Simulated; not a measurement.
# Field gradients of In3GaN4 from run to run

Cell of run 1: a computed structure from the Materials Project (it need not be an observed phase), atoms as given.

Space group P6_3mc (No. 186); a = 6.9715, c = 5.6681 Å, γ = 120.00°.

```
site  Wyckoff  site symmetry       x       y       z
  In       6c            .m.  0.1696  0.8304  0.4991
  Ga       2b            3m.  0.6667  0.3333  0.4994
  N9       6c            .m.  0.1770  0.8230  0.8858
 N12       2b            3m.  0.6667  0.3333  0.8461
```

One atom of each set is listed.

All runs are DFT with the program (plane waves and PAW, scalar-relativistic unless spin–orbit coupling is named, Γ-centred meshes, Fermi–Dirac smearing where given) in this cell.

Run 1: PBE, atoms as given; 420 eV, 6×6×6 k-points, smearing 0.05 eV.
Run 2: r2SCAN, atoms as given; 500 eV, 6×6×6 k-points, smearing 0.05 eV.
Run 3: PBE, atoms as given; 550 eV, 6×6×6 k-points, smearing 0.05 eV.

| run | In V_zz (η) | N9 V_zz (η) | N12 V_zz (η) |
| --- | --- | --- | --- |
| 1 | 3.69 (0.14) | 0.77 (0.43) | 0.90 (0.00) |
| 2 | 3.72 (0.13) | 0.83 (0.47) | 0.94 (0.00) |
| 3 | ? | ? | ? |

V_zz in 10²¹ V/m²; 3 of the 4 sets of like atoms are followed.

(1) Estimate the row of run 3.

## Answers

(1) In: 3.69 (0.14); N9: 0.77 (0.43); N12: 0.89 (0.00). It lies nearest to run 1, from whose tensors on these sites it differs by 0.01 at most (largest principal value of the difference). Taken one at a time, the functional (r2SCAN with its higher cutoff) moves the tensors on these sites by up to 0.06 (largest principal value of the change, on In), the cutoff by 0.01.

Without spin–orbit coupling (the program notes it for In) the gradients can shift by some per cent, and by up to a factor of two, as the program warns. Semilocal functionals make gaps too small and can close them, so the real compound need not be a metal. In run 2 the gap is small for the k-mesh or the smearing, and small gradients can still move by 0.1 × 10²¹ V/m² or more. In runs 1, 3 there is no gap above 0.1 eV, so the gradients can move by 10 % or more with the k-mesh.

Run times: 3 timed runs behind this (inputs of 16 atoms) took 1.8 to 2.9 min of wall time each, on one thread of Arm Neoverse V1. Launch command: `dft run input.yaml --threads 1 --pin off --max-ram 2560MiB --backend cpu --events-out ev --progress --plain --runs-dir out`. The hosts were shared, and the program was a development build.
